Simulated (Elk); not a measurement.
**Bands of ZrC**

```
CELL_PARAMETERS angstrom
0.00000 2.35643 2.35643
2.35643 0.00000 2.35643
2.35643 2.35643 0.00000
ATOMIC_POSITIONS crystal
Zr 0.00000 0.00000 0.00000
C 0.50000 0.50000 0.50000
```

Atoms are numbered in the order listed.

The cell is the one relaxed in the Materials Project (mp-2795), not relaxed further here; entries there can be hypothetical.

Method: DFT, PBE, all-electron APW+lo, Dirac cores, scalar-relativistic bands (Elk 11.2.3 with local patches).

Settings: a Γ-centred 11×11×11 k mesh, Fermi–Dirac smearing of 0.0544 eV, R·Kmax = 8 on the mean sphere radius, lmax = 10, no spin polarisation; no run of a second program bears this one out, and levels, gaps and moments can depend on Elk's basis and start.

Points in fractions of the reciprocal vectors of this cell: Γ (0, 0, 0), X (0.5, 0, 0.5), U (0.625, 0.25, 0.625), K (0.375, 0.375, 0.75), L (0.5, 0.5, 0.5), W (0.5, 0.25, 0.75). The path joins them by straight lines in the order Γ–X–U–K–Γ–L–W–X; legs that retrace an earlier one aren't tabulated. Energies are in eV from the Fermi level.

Question: Metal or insulator at this level of theory?

Answer: No gap opens: metallic or semimetallic.

Question: Tabulate bands 4 to 11, counted from the lowest band of the run, along the path.

Answer: 
```tsv
k (1/Å)	point	band 4	band 5	band 6	band 7	band 8	band 9	band 10	band 11
0.00	Γ	-25.90	-11.33	0.91	0.91	0.91	1.05	1.05	1.05
0.19		-25.91	-11.18	-0.32	0.27	0.27	0.83	1.91	1.91
0.38		-25.95	-10.79	-1.88	-0.18	-0.18	0.31	2.99	2.99
0.57		-26.01	-10.31	-3.00	-0.39	-0.39	-0.33	3.32	4.09
0.76		-26.07	-10.00	-3.40	-0.93	-0.39	-0.39	3.68	5.00
0.95		-26.12	-9.98	-3.08	-1.39	-0.25	-0.25	4.03	5.50
1.14		-26.16	-10.10	-2.45	-1.69	-0.07	-0.07	4.30	5.61
1.33	X	-26.18	-10.17	-2.12	-1.79	0.01	0.01	4.39	5.59
1.49		-26.17	-10.09	-2.16	-1.95	-0.29	0.15	4.85	5.50
1.65		-26.14	-9.87	-2.42	-2.24	-0.94	0.63	5.24	5.49
1.80	U	-26.11	-9.55	-3.08	-2.34	-1.61	1.46	4.82	5.33
1.97		-26.11	-9.44	-3.25	-2.38	-1.90	2.00	4.40	5.39
2.13		-26.13	-9.35	-3.34	-2.41	-2.15	2.81	3.66	5.48
2.29		-26.13	-9.35	-3.34	-2.41	-2.15	2.81	3.66	5.48
2.46		-26.11	-9.44	-3.25	-2.38	-1.90	2.00	4.40	5.39
2.62	K	-26.11	-9.55	-3.08	-2.34	-1.61	1.46	4.82	5.33
2.80		-26.06	-9.20	-3.79	-2.41	-2.20	2.71	4.22	5.02
2.97		-26.01	-9.02	-4.20	-2.53	-2.38	3.55	4.01	4.58
3.15		-25.96	-9.20	-4.07	-2.58	-2.19	2.88	4.05	4.63
3.33		-25.93	-9.70	-3.42	-2.32	-1.83	2.26	3.48	4.11
3.50		-25.91	-10.29	-2.42	-1.75	-1.28	1.75	2.90	3.17
3.68		-25.90	-10.83	-1.24	-0.90	-0.59	1.36	2.28	2.31
3.86		-25.90	-11.20	-0.03	0.15	0.19	1.13	1.61	1.69
4.04	Γ	-25.90	-11.33	0.91	0.91	0.91	1.05	1.05	1.05
4.23		-25.91	-11.18	-0.15	0.10	0.10	1.34	1.34	1.75
4.42		-25.92	-10.74	-1.46	-0.92	-0.92	1.81	1.81	2.25
4.61		-25.94	-10.09	-2.77	-1.79	-1.79	2.51	2.51	2.75
4.80		-25.96	-9.34	-3.97	-2.43	-2.43	3.35	3.35	3.45
5.00		-25.97	-8.63	-4.91	-2.82	-2.82	4.10	4.10	4.42
5.19	L	-25.98	-8.30	-5.32	-2.96	-2.96	4.43	4.43	5.25
5.35		-25.98	-8.40	-5.19	-2.89	-2.89	4.13	4.40	5.16
5.50		-26.01	-8.64	-4.82	-2.73	-2.70	3.65	4.19	5.07
5.66		-26.05	-8.95	-4.29	-2.56	-2.43	3.33	3.75	5.19
5.82		-26.10	-9.23	-3.67	-2.45	-2.22	3.21	3.38	5.40
5.98		-26.16	-9.42	-3.06	-2.40	-2.21	3.21	3.23	5.56
6.13	W	-26.20	-9.49	-2.67	-2.39	-2.39	3.24	3.24	5.60
6.30		-26.19	-9.60	-2.35	-2.34	-2.34	2.15	4.25	5.60
6.47		-26.19	-9.85	-2.25	-2.18	-1.51	1.14	5.02	5.60
6.63		-26.18	-10.08	-2.16	-1.93	-0.51	0.35	4.86	5.46
6.80	X	-26.18	-10.17	-2.12	-1.79	0.01	0.01	4.39	5.59
```

The Elk run behind this (2 atoms in its input) took 43 s of wall time on one thread (processor not recorded).
